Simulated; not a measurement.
The system is GaP.

```xyz
2
Lattice="0.0000 2.7252 2.7252 2.7252 0.0000 2.7252 2.7252 2.7252 0.0000" Properties=species:S:1:pos:R:3 pbc="T T T"
Ga    0.0000    0.0000    0.0000
P     4.0879    4.0879    4.0879
```

Base run:

| Item | Value |
| --- | --- |
| Program | unnamed code |
| Functional | LDA |
| Potentials or basis | all-electron LAPW, scalar-relativistic |
| Cutoff | 279 eV |
| Density cutoff | 1115 eV |
| Basis error allowed | 0.001 eV/atom |
| k mesh | 8 × 8 × 8 |
| Occupations | fermi-dirac, width 0.05 eV |
| Spin | no spin polarisation |

Its results: band gap on the k mesh 1.49 eV, indirect (least direct gap 1.61 eV); pressure -2.7 GPa.

Q: After a change of settings the same cell gave: band gap on the k mesh 1.90 eV, indirect (least direct gap 2.36 eV); pressure 0.1 GPa. Which change was it?
A. functional from LDA to revPBE
B. functional from LDA to PBE; occupations from fermi-dirac, width 0.05 eV to gaussian, width 0.014 eV
C. functional from LDA to r2SCAN

A: C.

r2SCAN gives the wider gap, since meta-GGAs in the generalised Kohn-Sham scheme recover part of the derivative discontinuity.

Not every run made on this cell is shown here.

Wall time of the runs with 2 atoms in the input: PBE single point, 8.5 s; revPBE band structure, 16 s; r2SCAN band structure, 19 s; LDA band structure, 30 s. They ran on one thread of various Arm Neoverse and Intel Xeon processors. Each time covers all that its run computed. The hosts were shared, and the program was a development build.
